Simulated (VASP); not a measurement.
# GaP (P6_3mc) in VASP: phonons with LDA

Aim: the phonons of GaP with LDA.

Everything below comes from runs of VASP 6.6.1. Logs are shortened: lines on timing, memory, paths and dates and some standing lists are left out, and cuts for length are marked.

## (1) The crystal as given

Symmetry: P6_3mc, No. 186, hexagonal system. Conventional cell: a = 3.842 Å, b = 3.842 Å, c = 6.333 Å, α = 90.00°, β = 90.00°, γ = 120.00°. Ga (site symmetry 3m) has 4 P at 2.36 to 2.37 Å as nearest neighbours. P (site symmetry 3m) is surrounded by 4 Ga at 2.36 to 2.37 Å.

Measurements of this composition are mostly on another form, of space group No. 216.

## (2) Phonons, LDA

INCAR reads:

```
SYSTEM = GaP
ALGO = Fast
EDIFF = 1E-8
ENCUT = 520
IBRION = 8
ISIF = 2
ISMEAR = 0
LASPH = .True.
LCHARG = .False.
LREAL = .False.
LWAVE = .False.
NELM = 100
NSW = 1
PREC = Accurate
SIGMA = 0.01
```

KPOINTS reads:

```
k-points
0
Gamma
  5 5 3
  0 0 0
```

POSCAR reads:

```
GaP
1.0
    3.8417200000      0.0000000000      0.0000000000
   -1.9208600000      3.3270300000      0.0000000000
    0.0000000000      0.0000000000      6.3329300000
Ga P
2 2
Direct
    0.6666666667      0.3333333333      0.5000500000
    0.3333333333      0.6666666667      0.0000500000
    0.6666666667      0.3333333333      0.8739500000
    0.3333333333      0.6666666667      0.3739500000
```

Potentials or basis: VASP PAW LDA potentials, release 64 (Ga_d, P).

Launch:

```console
cat potpaw_LDA.64/Ga_d/POTCAR potpaw_LDA.64/P/POTCAR > POTCAR
mpirun -np 1 vasp_std > vasp.out
```

OUTCAR:

```text
SYSTEM = GaP
   EDIFF = 1E-8
   ENCUT = 520
   IBRION = 8
   ISIF = 2
   ISMEAR = 0
   LASPH = .True.
   LREAL = .False.
   NELM = 100
   NSW = 1
   PREC = Accurate

 ion  position               nearest neighbor table
   1  0.667  0.333  0.500-   4 2.36   4 2.36   4 2.36   3 2.37
   2  0.333  0.667  0.000-   3 2.36   3 2.36   3 2.36   4 2.37
   3  0.667  0.333  0.874-   2 2.36   2 2.36   2 2.36   1 2.37
   4  0.333  0.667  0.374-   1 2.36   1 2.36   1 2.36   2 2.37

  LATTYP: Found a hexagonal cell.
 ALAT       =     3.8417200000
 C/A-ratio  =     1.6484621472

  Lattice vectors:

 A1 = (   3.8417200000,   0.0000000000,   0.0000000000)
 A2 = (  -1.9208600000,   3.3270300000,   0.0000000000)
 A3 = (   0.0000000000,   0.0000000000,   6.3329300000)

Analysis of symmetry for initial positions (statically):
=====================================================================
 Subroutine PRICEL returns:
 Original cell was already a primitive cell.

 Routine SETGRP: Setting up the symmetry group for a
 hexagonal supercell.

 Subroutine GETGRP returns: Found 12 space group operations
 (whereof  6 operations were pure point group operations)
 out of a pool of 24 trial point group operations.

The static configuration has the point symmetry C_3v.
 The point group associated with its full space group is C_6v.

Analysis of symmetry for dynamics (positions and initial velocities):
=====================================================================
 Subroutine PRICEL returns:
 Original cell was already a primitive cell.

 Routine SETGRP: Setting up the symmetry group for a
 hexagonal supercell.

 Subroutine GETGRP returns: Found 12 space group operations
 (whereof  6 operations were pure point group operations)
 out of a pool of 24 trial point group operations.
[... 431 lines left out ...]
  free  energy   TOTEN  =       -20.7894454695 eV

  energy  without entropy=      -20.7894454695  energy(sigma->0) =      -20.78944547

[... ionic steps 2 to 9 ...]

--------------------------------------- Ionic step       10  -------------------------------------------

------------------------ aborting loop because EDIFF is reached ----------------------------------------

[... ionic steps 11 to 11 ...]

--------------------------------------- Ionic step       12  -------------------------------------------

 Free energy of the ion-electron system (eV)
  ---------------------------------------------------
  ---------------------------------------------------
  free energy    TOTEN  =        -0.05971529 eV

  energy without entropy =       -0.05971529

------------------------ aborting loop because EDIFF is reached ----------------------------------------

 INTERNAL STRAIN TENSOR  FOR ION    3  DIRECTION 3   (eV/Angst):
 -----------------------------------------------------------------------------
     4.05862 -0.00000  0.00000
    -0.00000  4.05862  0.00000
     0.00000  0.00000 -7.15433

 INTERNAL STRAIN TENSOR FOR ION    4 for displacements in x,y,z  (eV/Angst):
          X           Y           Z          XY          YZ          ZX
  --------------------------------------------------------------------------------
  x    -0.00000     0.00000    -0.00000    -6.37691    -0.00000     4.72202
  y    -6.37691     6.37692     0.00000     0.00000     4.05167    -0.00000
  z     4.05862     4.05862    -7.15433     0.00000     0.00000     0.00000

 SECOND DERIVATIVES (NOT SYMMETRIZED)
 ------------------------------------
               1X          1Y          1Z          2X          2Y          2Z          3X          3Y          3Z          4X          4Y          4Z
  1X    -9.418311    0.000000    0.000000   -0.372814    0.000000    0.000000    0.741625   -0.000000    0.000000    9.049500    0.000000    0.000000
  1Y     0.000000   -9.418327    0.000000    0.000000   -0.372814    0.000000   -0.000000    0.741626    0.000000    0.000000    9.049515    0.000000
  1Z     0.000000   -0.000000  -11.476132    0.000000    0.000000    1.902323    0.000000    0.000000    5.455927   -0.000000    0.000000    4.117881
  2X    -0.372814    0.000000    0.000000   -9.418311    0.000000   -0.000000    9.049500   -0.000000   -0.000000    0.741625    0.000000   -0.000000
  2Y     0.000000   -0.372814   -0.000000    0.000000   -9.418327   -0.000000   -0.000000    9.049515    0.000000    0.000000    0.741626   -0.000000
  2Z     0.000000    0.000000    1.902323    0.000000    0.000000  -11.476132    0.000000    0.000000    4.117881    0.000000    0.000000    5.455927
  3X     0.755579    0.000000    0.000000    9.042800    0.000000   -0.000000   -9.804594   -0.000000    0.000000    0.006214   -0.000000   -0.000000
  3Y    -0.000000    0.755581    0.000000   -0.000000    9.042816    0.000000   -0.000000   -9.804611    0.000000    0.000000    0.006214    0.000000
  3Z     0.000000    0.000000    5.447863    0.000000    0.000000    4.137048   -0.000000    0.000000  -12.009144    0.000000   -0.000000    2.424234
  4X     9.042800    0.000000    0.000000    0.755579    0.000000   -0.000000    0.006214   -0.000000    0.000000   -9.804594   -0.000000    0.000000
  4Y    -0.000000    9.042816    0.000000   -0.000000    0.755581   -0.000000   -0.000000    0.006214   -0.000000   -0.000000   -9.804611    0.000000
  4Z     0.000000   -0.000000    4.137048    0.000000    0.000000    5.447863   -0.000000    0.000000    2.424234    0.000000    0.000000  -12.009144

 Eigenvectors and eigenvalues of the dynamical matrix
 ----------------------------------------------------

   1 f  =   10.705280 THz    67.263260 2PiTHz  357.089715 cm-1    44.273462 meV
             X         Y         Z           dx          dy          dz
      1.920860  1.109010  3.166782    -0.000000    0.000000   -0.072361
     -0.000000  2.218020  0.000317    -0.000000    0.000000    0.072361
      1.920860  1.109010  5.534664     0.000000   -0.000000    0.703395
     -0.000000  2.218020  2.368199     0.000000   -0.000000   -0.703395
[... 71 lines left out ...]
  12 f/i=    0.002794 THz     0.017554 2PiTHz    0.093192 cm-1     0.011554 meV
             X         Y         Z           dx          dy          dz
      1.920860  1.109010  3.166782     0.000000    0.000000    0.588494
     -0.000000  2.218020  0.000317     0.000000    0.000000    0.588494
      1.920860  1.109010  5.534664     0.000000    0.000000    0.392014
     -0.000000  2.218020  2.368199     0.000000    0.000000    0.392014

--------------------------------------------------------------------------------------------------------

 ELASTIC MODULI CONTR FROM IONIC RELAXATION (kBar)
 Direction    XX          YY          ZZ          XY          YZ          ZX
 --------------------------------------------------------------------------------
 XX        -232.4811     96.9623    119.3554     -0.0000      0.0000     -0.0000
 YY          96.9623   -232.4819    119.3556      0.0000      0.0000      0.0000
 ZZ         119.3554    119.3556   -210.2394      0.0000     -0.0000     -0.0000
 XY          -0.0000      0.0000      0.0000   -164.7219     -0.0000      0.0000
 YZ           0.0000     -0.0000     -0.0000     -0.0000    -68.5797     -0.0000
 ZX          -0.0000      0.0000     -0.0000      0.0000     -0.0000    -86.9682
 --------------------------------------------------------------------------------
```

stdout:

```text
POSCAR found type information on POSCAR GaP
 POSCAR found :  2 types and       4 ions
 scaLAPACK will be used
 LDA part: xc-table for (Slater(with rela. corr.)+CA(PZ))
 , standard interpolation
 POSCAR, INCAR and KPOINTS ok, starting setup
 FFT: planning ... GRIDC
 FFT: planning ... GRID_SOFT
 FFT: planning ... GRID
 WAVECAR not read
 entering main loop
 Linear response reoptimize wavefunctions to high precision
 Linear response DOF=           4
 Linear response progress:
 first order change of Fermi-energy  -0.16163E-02
 force on displaced ion       1 direction 1 :  -9.418  -0.000  -0.000
 Linear response progress:
 first order change of Fermi-energy   0.15910E+00
 force on displaced ion       1 direction 3 :  -0.000   0.000 -11.476
 Linear response progress:
 first order change of Fermi-energy   0.79806E-02
 force on displaced ion       3 direction 1 :  -9.805  -0.000   0.000
 Linear response progress:
 first order change of Fermi-energy  -0.15450E+00
 force on displaced ion       3 direction 3 :   0.000  -0.000 -12.009
 Linear response finished
```

It took 5.5 min on 1 thread of Intel Xeon 6975P-C (Granite Rapids), shared host; peak memory 0.31 GiB.

What came out:

```
Highest phonon frequency at Γ, LO-TO splitting left out : 357 cm⁻¹
```

Phonon frequencies in cm⁻¹ (negative: imaginary):
| q point | frequencies |
| --- | --- |
| (0.000, 0.000, 0.000) | 0 0 0 77 77 227 340 340 349 352 352 357 |

Caveat: the k mesh is coarse (spacing up to 0.38 Å⁻¹), so the values aren't converged; the atoms weren't relaxed first, which shifts response properties.
